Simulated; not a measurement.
# GaN: other elements on the same sites

The structure type of GaN is kept and its elements are changed: N → As. Wanted are volume, gap and formation energy of each.

Computed with an electronic-structure code (DFT r2SCAN, scalar-relativistic, plane waves, PAW, unless a step's input says otherwise).

2 further runs of the same task are left out: 2 set aside as unsound or not needed.

### 1 The system as given

The structure is hexagonal, space group P6_3mc (No. 186). The conventional cell has a = 3.183 Å, b = 3.183 Å, c = 5.184 Å, α = 90.00°, β = 90.00°, γ = 120.00°. Ga (site symmetry 3m) has 4 N at 1.95 Å as nearest neighbours. N (site symmetry 3m) has 4 Ga at 1.95 Å as nearest neighbours.

Coordinates:

```
CELL_PARAMETERS angstrom
3.18310 0.00000 0.00000
-1.59155 2.75664 0.00000
0.00000 0.00000 5.18358
ATOMIC_POSITIONS crystal
Ga 0.66667 0.33333 0.49911
Ga 0.33333 0.66667 0.99911
N 0.66667 0.33333 0.87589
N 0.33333 0.66667 0.37589
```

It goes back to an entry of the Materials Project.

This cell was relaxed beforehand with the same method: volume 11.37 Å³/atom, gap on the mesh 2.35 eV.

### 2 The substitution N → As

The start of GaAs: fractional positions of relaxed GaN, cell scaled by 1.155, a guess from tabulated radii.

### 3 Quick check of gap, pressure and forces (GaAs)

input.yaml reads:

```yaml
crystal:
  lattice:
    - [3.6768781044, 0.0, 0.0]
    - [-1.8384390522, 3.184269845, 0.0]
    - [0.0, 0.0, 5.9876915842]
  atoms:
    - { symbol: Ga, position: [0.6666666667, 0.3333333333, 0.4991072756] }
    - { symbol: Ga, position: [0.3333333333, 0.6666666667, 0.9991072756] }
    - { symbol: As, position: [0.6666666667, 0.3333333333, 0.8758927244] }
    - { symbol: As, position: [0.3333333333, 0.6666666667, 0.3758927244] }
basis:
  ecutwfc: 500
kpoints:
  mp_grid: { grid: [6, 6, 4] }
hamiltonian:
  xc: r2scan
scf:
  occupations: { method: gaussian, width: 0.1 }
output:
  forces: true
  stress: true
  eigenvalues: true
```

Launch:

```
> dft run input.yaml --threads 1 --pin off --max-ram 2560MiB --backend cpu --events-out ev --progress --plain --runs-dir out
```

The log of the run, shortened:

```text
[...]
SCF converged after 8 iterations
Free energy (F): -17309.699868 eV
[...]
E sigma→0 (E₀):  -17309.699868 eV
Fermi energy:    12.613247 eV
[...]
--- Forces (eV/Å), atoms counted from 1 ---
  atom   1  Ga    -0.00000000    -0.00000000     0.13902914
  atom   2  Ga     0.00000000    -0.00000000     0.13902914
  atom   3  As    -0.00000000     0.00000000    -0.13903267
  atom   4  As     0.00000000     0.00000000    -0.13903267
[...]
--- Stress (GPa, compression-positive) ---
       33.080087      -0.000000      -0.000000
       -0.000000      33.080087       0.000000
       -0.000000       0.000000      35.334977
  P = ⅓ Tr σ = 33.8317 GPa (338.317 kbar)
--- Band table (eV; the first three rows and the last of 21) ---
[...]
```

Run time: 11 s. Hardware: 1 thread of Arm Neoverse V1, shared host; peak memory 0.45 GiB.

Read-out: pressure 33.8 GPa, largest force 0.14 eV/Å, gap on this mesh 1.18 eV. With stress or forces this large, a rough relaxation on a coarse mesh goes ahead of the careful one.

### 4 Coarse relaxation (GaAs)

Edit input.yaml of step 3 so:

```diff
@@ -22 +22,6 @@
   eigenvalues: true
+relax:
+  adjacent_minimum: "off"
+  f_tol: 0.05
+  max_steps: 60
+  cell: { stress_tol: 0.5 }
```

Launch:

```
> dft run input.yaml --threads 1 --pin off --max-ram 2560MiB --backend cpu --events-out ev --progress --plain --runs-dir out
```

The log of the run:

```text
Warning: RAYON_NUM_THREADS=1 ignored (pool sized by the plan → 1); use --threads N
Engine: dft, aarch64-unknown-linux-gnu
Pseudopotentials: kind: paw
Pseudopotential: Ga, paw, valence charge 13, recommended cutoff 500 eV (meta_gga), Ga.paw
Pseudopotential: As, paw, valence charge 15, recommended cutoff 500 eV (meta_gga), As.paw
Functional definition: r2SCAN
  parameter k0 = 0.174
  parameter k1 = 0.065
  parameter a1 = 4.9479
  exchange = r2scan_x(k0 = k0, k1 = k1, a1 = a1)
  correlation = r2scan_c
Crystal: 4 atoms, lattice volume = 70.105 Å³
Basis set: ecut = 500 eV, 1785 PW (Γ), exchange–correlation on 108×108×180 points (64 copies of the dense FFT grid, shifted against one another)
Bands: 34, of which v1, the nominal top of the filled ones, is band 28 counted from 1 (27 counted from 0)
Symmetry: 12 space group operations
Space group: P63mc (ITA 186), of the structure as read, at distance tolerance 4.1e-5 Å
k-points: 21 of 144 (time reversal used)
Non-local potential: Ga, projectors of the file, l = 0: 2, l = 1: 2, l = 2: 3, l = 3: 1
Non-local potential: As, projectors of the file, l = 0: 2, l = 1: 2, l = 2: 3, l = 3: 1
PAW form: soft (Blöchl's): semilocal exchange-correlation on the pseudo side does not see the compensation charge
PAW frozen core: Ga, regenerated for the run's functional (the file was generated under x = pbe(κ = 0.804, μ = 0.2195149727645171), c = pbe(β = 0.06672455060314922))
PAW frozen core: As, regenerated for the run's functional (the file was generated under x = pbe(κ = 0.804, μ = 0.2195149727645171), c = pbe(β = 0.06672455060314922))
PAW one-centre angular grid: Ga, 590 points (default); XC on 160 Gauss nodes
PAW one-centre angular grid: As, 590 points (default); XC on 160 Gauss nodes
Initial density: superposition of atomic densities (neutral atoms: chi_scale 0, normalization atom), corrected by the library's trained network
Initial wavefunctions: pseudopotential atomic-orbital guess
Functional: x = r2scan, c = r2scan; τ floored in thin density (d = 2e-4 eV/Å³)
SCF iter   1: F=—  HF=-17309.641584 eV  |F-HF|=—  |Δ(HF+E_count)|=         —  Δρ=8.05e-3  dr2=2.14e-2  dr2_τ=2.57e-2  ethr=1.77e-3  ⟨swp⟩=5.4  Hψ=2898  notcnv=0
preconditioner: auto → Resta (q_TF=auto, 2.628 Å⁻¹)  ε∞=3.5  [insulator: Δε(μ)=1.147 eV  Ē_g=16.753 eV  σ=0.100 eV  W_gap=1.00  n_scr=22 (ndim 8)  ℏωp=26.6 eV  f_vac=0.038  D(μ)=0.00/eV (n_scr^D=0)  ε∞_Penn≈3.5]
SCF iter   2: F=—  HF=-17309.699823 eV  |F-HF|=—  |Δ(HF+E_count)|=   5.82e-2  Δρ=2.43e-3  dr2=2.53e-3  dr2_τ=8.03e-5  ethr=3.83e-5  ⟨swp⟩=2.0  Hψ=1562  notcnv=0  defer=34
SCF iter   3: F=—  HF=-17309.699783 eV  |F-HF|=—  |Δ(HF+E_count)|=   3.96e-5  Δρ=1.98e-3  dr2=1.47e-3  dr2_τ=7.56e-6  ethr=4.52e-6  ⟨swp⟩=2.0  Hψ=921  notcnv=0  defer=34
SCF iter   4: F=—  HF=-17309.699935 eV  |F-HF|=—  |Δ(HF+E_count)|=   1.52e-4  Δρ=3.33e-4  dr2=9.27e-5  dr2_τ=1.60e-6  ethr=2.62e-6  ⟨swp⟩=3.0  Hψ=1272  notcnv=0  defer=34
SCF iter   5: F=—  HF=-17309.699861 eV  |F-HF|=—  |Δ(HF+E_count)|=   7.39e-5  Δρ=1.58e-4  dr2=9.71e-6  dr2_τ=2.35e-7  ethr=1.66e-7  ⟨swp⟩=2.0  Hψ=1268  notcnv=0  defer=34
SCF iter   6: F=—  HF=-17309.699867 eV  |F-HF|=—  |Δ(HF+E_count)|=   5.63e-6  Δρ=4.98e-5  dr2=2.21e-6  dr2_τ=3.51e-8  ethr=1.73e-8  ⟨swp⟩=2.7  Hψ=1054  notcnv=0  defer=34
SCF iter   7: F=—  HF=-17309.699867 eV  |F-HF|=—  |Δ(HF+E_count)|=   6.67e-7  Δρ=1.67e-5  dr2=1.64e-7  dr2_τ=1.38e-9  ethr=3.94e-9  ⟨swp⟩=2.0  Hψ=848  notcnv=0  defer=34
SCF iter   8: F=-17309.699868 eV  HF=-17309.699868 eV  |F-HF|=5.93e-10  |Δ(HF+E_count)|=   3.38e-8  Δρ=1.16e-6  dr2=9.75e-10  dr2_τ=1.09e-11  ethr=1.79e-10  ⟨swp⟩=8.9  Hψ=2839  notcnv=0
SCF 1 converged in 8 iterations: F = -17309.699868 eV  dr2 = 9.75e-10
relax step   1: F+E_penalty+E_count = -17309.69986751 eV  Δ(F+E_penalty+E_count) = +0.000e0 eV  max|allowed force component| = 1.390e-1 eV/Å  Δτ_max = 0.0000 Å  P = +33.832 GPa  Ω = 70.105 Å³  (8 SCF iters, dr2 threshold 1.00e-7 eV, accepted)
Crystal: 4 atoms, lattice volume = 79.717 Å³
Basis set: ecut = 500 eV, 1985 PW (Γ), exchange–correlation on 108×108×180 points (64 copies of the dense FFT grid, shifted against one another)
Initial density: handed on by an earlier stage of this run
Initial wavefunctions: those handed on with the density
iter 1 solved again at ethr=6.63e-5 eV; its pass at ethr=3.10e-3 eV (dr2=3.71e-2 eV) is discarded
SCF iter   1: F=—  HF=-17310.752687 eV  |F-HF|=—  |Δ(HF+E_count)|=         —  Δρ=6.83e-3  dr2=3.68e-2  dr2_τ=8.04e-2  ethr=6.63e-5  ⟨swp⟩=2.0  Hψ=4279  notcnv=0
preconditioner: auto → Resta (q_TF=auto, 2.572 Å⁻¹)  ε∞=3.5  [insulator: Δε(μ)=1.488 eV  Ē_g=15.910 eV  σ=0.100 eV  W_gap=1.00  n_scr=22 (ndim 8)  ℏωp=25.0 eV  f_vac=0.085  D(μ)=0.00/eV (n_scr^D=0)  ε∞_Penn≈3.5]
SCF iter   2: F=—  HF=-17311.043313 eV  |F-HF|=—  |Δ(HF+E_count)|=   2.91e-1  Δρ=4.47e-3  dr2=2.12e-2  dr2_τ=1.36e-4  ethr=6.57e-5  ⟨swp⟩=2.4  Hψ=1284  notcnv=0  defer=1
SCF iter   3: F=—  HF=-17311.041554 eV  |F-HF|=—  |Δ(HF+E_count)|=   1.76e-3  Δρ=1.88e-3  dr2=4.13e-3  dr2_τ=4.88e-5  ethr=3.79e-5  ⟨swp⟩=2.0  Hψ=879  notcnv=0  defer=1
SCF iter   4: F=—  HF=-17311.042109 eV  |F-HF|=—  |Δ(HF+E_count)|=   5.55e-4  Δρ=9.63e-4  dr2=3.43e-4  dr2_τ=7.93e-6  ethr=7.37e-6  ⟨swp⟩=2.0  Hψ=1300  notcnv=0  defer=1
SCF iter   5: F=—  HF=-17311.041726 eV  |F-HF|=—  |Δ(HF+E_count)|=   3.83e-4  Δρ=4.22e-4  dr2=1.67e-4  dr2_τ=1.37e-6  ethr=6.12e-7  ⟨swp⟩=2.0  Hψ=1300  notcnv=0  defer=1
SCF iter   6: F=—  HF=-17311.041722 eV  |F-HF|=—  |Δ(HF+E_count)|=   3.30e-6  Δρ=1.27e-4  dr2=1.04e-5  dr2_τ=7.62e-8  ethr=2.98e-7  ⟨swp⟩=2.6  Hψ=1027  notcnv=0  defer=1
SCF iter   7: F=—  HF=-17311.041722 eV  |F-HF|=—  |Δ(HF+E_count)|=   2.45e-7  Δρ=5.93e-5  dr2=2.41e-6  dr2_τ=1.91e-8  ethr=1.86e-8  ⟨swp⟩=2.0  Hψ=1300  notcnv=0  defer=1
SCF iter   8: F=—  HF=-17311.041723 eV  |F-HF|=—  |Δ(HF+E_count)|=   6.89e-7  Δρ=3.54e-5  dr2=9.80e-7  dr2_τ=1.03e-8  ethr=4.30e-9  ⟨swp⟩=2.7  Hψ=1387  notcnv=0  defer=1
SCF iter   9: F=-17311.041723 eV  HF=-17311.041723 eV  |F-HF|=3.32e-8  |Δ(HF+E_count)|=   1.15e-7  Δρ=9.65e-6  dr2=8.82e-8  dr2_τ=5.72e-10  ethr=7.14e-10  ⟨swp⟩=6.8  Hψ=3241  notcnv=0
SCF 2 converged in 9 iterations: F = -17311.041723 eV  dr2 = 8.82e-8
relax step   2: F+E_penalty+E_count = -17311.04172274 eV  Δ(F+E_penalty+E_count) = -1.342e0 eV  max|allowed force component| = 4.549e-2 eV/Å  Δτ_max = 0.0067 Å  P = +12.884 GPa  Ω = 79.717 Å³  energy of the carried Pulay correction = -2.844e-3 eV  (9 SCF iters, dr2 threshold 4.00e-7 eV, accepted)
Crystal: 4 atoms, lattice volume = 87.053 Å³
Basis set: ecut = 500 eV, 2213 PW (Γ), exchange–correlation on 108×108×180 points (64 copies of the dense FFT grid, shifted against one another)
iter 1 solved again at ethr=2.72e-5 eV; its pass at ethr=3.10e-3 eV (dr2=1.52e-2 eV) is discarded
SCF iter   1: F=—  HF=-17311.260736 eV  |F-HF|=—  |Δ(HF+E_count)|=         —  Δρ=3.74e-3  dr2=1.53e-2  dr2_τ=3.30e-2  ethr=2.72e-5  ⟨swp⟩=2.0  Hψ=4271  notcnv=0
preconditioner: auto → Resta (q_TF=auto, 2.535 Å⁻¹)  ε∞=3.4  [insulator: Δε(μ)=1.262 eV  Ē_g=15.480 eV  σ=0.100 eV  W_gap=1.00  n_scr=22 (ndim 8)  ℏωp=23.9 eV  f_vac=0.093  D(μ)=0.00/eV (n_scr^D=0)  ε∞_Penn≈3.4]
SCF iter   2: F=—  HF=-17311.400018 eV  |F-HF|=—  |Δ(HF+E_count)|=   1.39e-1  Δρ=2.71e-3  dr2=9.22e-3  dr2_τ=5.97e-5  ethr=2.72e-5  ⟨swp⟩=2.2  Hψ=1222  notcnv=0
SCF iter   3: F=—  HF=-17311.399325 eV  |F-HF|=—  |Δ(HF+E_count)|=   6.93e-4  Δρ=1.29e-3  dr2=2.20e-3  dr2_τ=1.62e-5  ethr=1.65e-5  ⟨swp⟩=1.8  Hψ=772  notcnv=0
SCF iter   4: F=—  HF=-17311.399602 eV  |F-HF|=—  |Δ(HF+E_count)|=   2.77e-4  Δρ=5.69e-4  dr2=3.15e-4  dr2_τ=2.62e-6  ethr=3.93e-6  ⟨swp⟩=2.0  Hψ=1284  notcnv=0
SCF iter   5: F=—  HF=-17311.399468 eV  |F-HF|=—  |Δ(HF+E_count)|=   1.34e-4  Δρ=2.74e-4  dr2=7.00e-5  dr2_τ=7.04e-7  ethr=5.62e-7  ⟨swp⟩=2.0  Hψ=1302  notcnv=0
SCF iter   6: F=—  HF=-17311.399473 eV  |F-HF|=—  |Δ(HF+E_count)|=   4.35e-6  Δρ=1.35e-4  dr2=1.67e-5  dr2_τ=6.42e-8  ethr=1.25e-7  ⟨swp⟩=2.3  Hψ=1287  notcnv=0
SCF iter   7: F=—  HF=-17311.399472 eV  |F-HF|=—  |Δ(HF+E_count)|=   5.79e-7  Δρ=4.82e-5  dr2=2.66e-6  dr2_τ=1.17e-8  ethr=2.98e-8  ⟨swp⟩=2.6  Hψ=1018  notcnv=0
SCF iter   8: F=—  HF=-17311.399472 eV  |F-HF|=—  |Δ(HF+E_count)|=   4.02e-7  Δρ=3.09e-5  dr2=8.10e-7  dr2_τ=4.48e-9  ethr=4.75e-9  ⟨swp⟩=3.0  Hψ=1532  notcnv=0
SCF iter   9: F=-17311.399472 eV  HF=-17311.399472 eV  |F-HF|=1.01e-8  |Δ(HF+E_count)|=   7.88e-8  Δρ=5.00e-6  dr2=2.91e-8  dr2_τ=9.90e-11  ethr=7.14e-10  ⟨swp⟩=6.0  Hψ=3328  notcnv=0
SCF 3 converged in 9 iterations: F = -17311.399472 eV  dr2 = 2.91e-8
relax step   3: F+E_penalty+E_count = -17311.39947169 eV  Δ(F+E_penalty+E_count) = -3.577e-1 eV  max|allowed force component| = 1.259e-2 eV/Å  Δτ_max = 0.0021 Å  P = +3.509 GPa  Ω = 87.053 Å³  energy of the carried Pulay correction = -4.781e-3 eV  (9 SCF iters, dr2 threshold 4.00e-7 eV, accepted)
[... 12 lines left out ...]
relax step   4: F+E_penalty+E_count = -17311.43824046 eV  Δ(F+E_penalty+E_count) = -3.877e-2 eV  max|allowed force component| = 1.799e-2 eV/Å  Δτ_max = 0.0005 Å  P = +0.653 GPa  Ω = 90.153 Å³  energy of the carried Pulay correction = -5.548e-3 eV  (7 SCF iters, dr2 threshold 4.00e-7 eV, accepted)
[... 11 lines left out ...]
relax step   5: F+E_penalty+E_count = -17311.43898263 eV  Δ(F+E_penalty+E_count) = -7.422e-4 eV  max|allowed force component| = 7.284e-2 eV/Å  Δτ_max = 0.0054 Å  P = -0.015 GPa  Ω = 90.990 Å³  energy of the carried Pulay correction = -5.750e-3 eV  (6 SCF iters, dr2 threshold 4.00e-7 eV, accepted)
[... 9 lines left out ...]
relax step   6: F+E_penalty+E_count = -17311.43966816 eV  Δ(F+E_penalty+E_count) = -6.855e-4 eV  max|allowed force component| = 7.470e-3 eV/Å  Δτ_max = 0.0046 Å  P = +0.004 GPa  Ω = 90.949 Å³  energy of the carried Pulay correction = -5.740e-3 eV  (4 SCF iters, dr2 threshold 3.32e-7 eV, accepted)
Basis set: ecut = 500 eV, 2311 PW (Γ), exchange–correlation on 120×120×200 points (64 copies of the dense FFT grid, shifted against one another)
Initial wavefunctions: pseudopotential atomic-orbital guess (no wavefunctions were taken with the density)
iter 1 solved again at ethr=5.68e-7 eV; its pass at ethr=3.10e-3 eV (dr2=3.18e-4 eV) is discarded
SCF iter   1: F=—  HF=-17311.444800 eV  |F-HF|=—  |Δ(HF+E_count)|=         —  Δρ=7.69e-4  dr2=5.34e-5  dr2_τ=1.96e-5  ethr=5.68e-7  ⟨swp⟩=2.0  Hψ=4055  notcnv=0
preconditioner: auto → Resta (q_TF=auto, 2.516 Å⁻¹)  ε∞=3.3  [insulator: Δε(μ)=0.967 eV  Ē_g=15.312 eV  σ=0.100 eV  W_gap=1.00  n_scr=22 (ndim 8)  ℏωp=23.4 eV  f_vac=0.081  D(μ)=0.00/eV (n_scr^D=0)  ε∞_Penn≈3.3]
SCF iter   2: F=—  HF=-17311.447928 eV  |F-HF|=—  |Δ(HF+E_count)|=   3.13e-3  Δρ=4.88e-4  dr2=5.45e-5  dr2_τ=2.49e-5  ethr=9.53e-8  ⟨swp⟩=2.0  Hψ=1302  notcnv=0
SCF iter   3: F=—  HF=-17311.448411 eV  |F-HF|=—  |Δ(HF+E_count)|=   4.83e-4  Δρ=1.10e-4  dr2=1.86e-6  dr2_τ=1.80e-6  ethr=9.53e-8  ⟨swp⟩=2.0  Hψ=1082  notcnv=0
SCF iter   4: F=—  HF=-17311.448443 eV  |F-HF|=—  |Δ(HF+E_count)|=   3.15e-5  Δρ=1.94e-5  dr2=1.71e-7  dr2_τ=1.56e-8  ethr=3.32e-9  ⟨swp⟩=2.0  Hψ=1092  notcnv=0
SCF iter   5: F=—  HF=-17311.448443 eV  |F-HF|=—  |Δ(HF+E_count)|=   3.33e-7  Δρ=5.66e-6  dr2=1.89e-8  dr2_τ=1.39e-9  ethr=3.05e-10  ⟨swp⟩=2.0  Hψ=1244  notcnv=0
SCF iter   6: F=-17311.448443 eV  HF=-17311.448443 eV  |F-HF|=1.74e-8  |Δ(HF+E_count)|=   5.22e-8  Δρ=2.74e-6  dr2=1.65e-9  dr2_τ=8.68e-10  ethr=7.14e-12  ⟨swp⟩=5.0  Hψ=2659  notcnv=0
SCF 7 converged in 6 iterations: F = -17311.448443 eV  dr2 = 1.65e-9
relax step   7: F+E_penalty+E_count = -17311.44844321 eV  Δ(F+E_penalty+E_count) = -8.775e-3 eV  max|allowed force component| = 7.584e-3 eV/Å  Δτ_max = 0.0000 Å  P = +0.031 GPa  Ω = 90.949 Å³  stress off target by 1.00e-1 GPa  SCF on the basis re-selected at this cell (its energy is not comparable with the rows above)  (6 SCF iters)
basis re-selected at this cell: Δ(F+E_penalty+E_count) = -8.775e-3 eV, ΔP = +0.027 GPa vs the last step (what re-selecting the basis moved, of the pressure what is left beyond the Pulay correction that the steps carried, after the strain that the cell walked since its last selection, with what the two solves' SCF thresholds leave and, on support functions, any second-order correction that the steps lacked; it is no measure of the basis error at this ecutwfc). The dense FFT grid was sized anew with the basis: this SCF ran on 30×30×50 points, the steps before it on 27×27×45, so part of this shift can come from that change (see relax.cell in the input reference). This SCF's stress stands 1.00e-1 GPa from its target on what of the cell is left free (relax.cell.stress_tol is 5.00e-1 GPa) and its largest allowed force component is 7.58e-3 eV/Å (relax.f_tol is 5.00e-2 eV/Å): within both
SCF converged after 6 iterations
Free energy (F): -17311.448443 eV
Harris-Foulkes:  -17311.448443 eV  (|F-HF|=1.74e-8)
Internal energy: -17311.448443 eV  (E = F + TS)
E sigma→0 (E₀):  -17311.448443 eV
Fermi energy:    8.440430 eV
--- Per-component energies (eV) ---
  E_band       = -666.217488
  E_kinetic    = 436.975932
  E_local      = -7872.191638  (includes V_loc(G=0)·N_el)
  E_nonlocal   = -485.592121
  E_hartree    = 3969.494792
  E_xc         = -273.051697
  E_vxc        = -287.578475  (∫ρ·V_xc dr)
  E_paw        = -7704.329734  (= ΣΔE_a)
  E_vpaw       = -411.824284  (= ΣTr[D̂ρ^β])
  E_aug_tail   = -0.000085  (compensation charges beyond the density's cutoff)
  E_vtau       = 15.002786  (kinetic-family band-sum trace: ∫τ·v_τ [+ j·A + Jᵃ·Aᵃ] dr)
  E_ewald      = -5378.532938
  E_core_change = -4.220955  (= ΣΔE_core)
  E_smearing   = -0.000000  (= −TS)
  E_closure    = -0.000000  (closes the sum)
  Σ components = -17311.448443   (vs F -17311.448443, Δ=0.00e0)
--- Forces (eV/Å), atoms counted from 1 ---
  atom   1  Ga    -0.00000000     0.00000000     0.00758398
  atom   2  Ga    -0.00000000    -0.00000000     0.00758398
  atom   3  As     0.00000000     0.00000000    -0.00758408
  atom   4  As    -0.00000000    -0.00000000    -0.00758408
  max |Σ_I F_I| component: 2.03e-7 eV/Å
--- Stress (GPa, compression-positive) ---
        0.096739      -0.000000       0.000000
        0.000000       0.096739      -0.000000
        0.000000      -0.000000      -0.100164
  P = ⅓ Tr σ = 0.0311 GPa (0.311 kbar)
--- Band table (eV; the first three rows and the last of 21) ---
  k-point 0: bands = ["-27.9211", "-27.9208", "-27.9167", "-27.9167", "-27.9161", "-27.9161", "-27.9054", "-27.9054", "-27.9048", "-27.9048", "-7.4642", "-7.3780", "-7.3739", "-7.3739", "-7.3597", "-7.3597", "-7.2969", "-7.2969", "-7.2846", "-7.2846", "-5.3154", "-3.5008", "1.0639", "6.6605", "6.6605", "7.7631", "7.9524", "7.9524", "8.9214", "9.0373", "11.7423", "11.7423", "12.1227", "13.7281"]
  k-point 1: bands = ["-27.9210", "-27.9208", "-27.9166", "-27.9166", "-27.9162", "-27.9162", "-27.9053", "-27.9053", "-27.9049", "-27.9049", "-7.4529", "-7.3923", "-7.3721", "-7.3721", "-7.3622", "-7.3622", "-7.2948", "-7.2948", "-7.2861", "-7.2861", "-5.1271", "-3.8988", "1.8348", "5.8667", "6.8118", "6.8118", "7.7099", "7.7099", "9.2367", "10.1257", "11.9852", "11.9852", "12.3018", "13.3289"]
  k-point 2: bands = ["-27.9209", "-27.9209", "-27.9164", "-27.9164", "-27.9164", "-27.9164", "-27.9051", "-27.9051", "-27.9051", "-27.9051", "-7.4240", "-7.4240", "-7.3675", "-7.3675", "-7.3675", "-7.3675", "-7.2901", "-7.2901", "-7.2901", "-7.2901", "-4.6013", "-4.6013", "3.6288", "3.6288", "7.2184", "7.2184", "7.2184", "7.2184", "9.7829", "9.7829", "12.5906", "12.5906", "12.5906", "12.5906"]
  k-point 20: bands = ["-27.9201", "-27.9201", "-27.9163", "-27.9163", "-27.9161", "-27.9161", "-27.9047", "-27.9047", "-27.9046", "-27.9046", "-7.4787", "-7.4787", "-7.3438", "-7.3438", "-7.3424", "-7.3424", "-7.2935", "-7.2935", "-7.2934", "-7.2934", "-2.8701", "-2.8701", "1.0587", "1.0587", "3.9931", "3.9931", "6.1318", "6.1318", "10.3585", "10.3585", "13.0298", "13.0298", "14.6415", "14.6415"]
--- Relaxed structure (6 steps of the walk, 6 accepted, 1 SCFs on fresh bases) ---
  F+E_penalty+E_count = -17311.44844321 eV   max|allowed force component| = 7.584e-3 eV/Å   (the final SCF, on the basis selected at the relaxed cell)
  cell:  # Å, volume = 90.9494 Å³
    - [3.993023412269285, -1.1699726664746249e-17, 7.671031309917752e-33]
    - [-1.9965117061346425, 3.4580597129312247, -1.654130942607816e-33]
    - [1.2492056661267766e-32, 4.101869351461057e-33, 6.586667323691845]
  atoms:
    - { symbol: Ga, position: [0.6666666666666667, 0.33333333333333337, 0.5005357227511514] }
    - { symbol: Ga, position: [0.33333333333333337, 0.6666666666666667, 1.0005357227511515] }
    - { symbol: As, position: [0.6666666666666667, 0.33333333333333337, 0.8744642772488486] }
    - { symbol: As, position: [0.33333333333333337, 0.6666666666666667, 0.3744642772488486] }
```

Run time: 94 s. Hardware: 1 thread of Arm Neoverse V1, shared host; peak memory 0.53 GiB.

Relaxation path:

```
step  energy from step 1 (eV/cell)  largest force component (eV/Å)  pressure (GPa)  volume (Å³)
   1                        0.0000                          0.1390           33.83        70.10
   2                       -1.3419                          0.0455           12.88        79.72
   3                       -1.6996                          0.0126            3.51        87.05
   4                       -1.7384                          0.0180            0.65        90.15
   5                       -1.7391                          0.0728           -0.02        90.99
   6                       -1.7398                          0.0075            0.00        90.95
   7                       -1.7486                          0.0076            0.03        90.95
```

Step 1 is the start. Step 7 repeats the geometry before it on a plane-wave basis chosen anew for that cell, so its energy need not be comparable with the rows above.

|  | before | after | change |
| --- | --- | --- | --- |
| a (Å) | 3.677 | 3.993 | +8.6 % |
| b (Å) | 3.677 | 3.993 | +8.6 % |
| c (Å) | 5.988 | 6.587 | +10.0 % |
| volume (Å³/atom) | 17.53 | 22.74 | +29.7 % |
| shortest distance (Å) | 2.247 | 2.450 | +9.0 % |
| space group (0.01 Å) | P6_3mc | P6_3mc | same |

Forces and stress were held to the start's 12 operations: a distortion of lower symmetry was not tested.

[end of part 1 of 2]
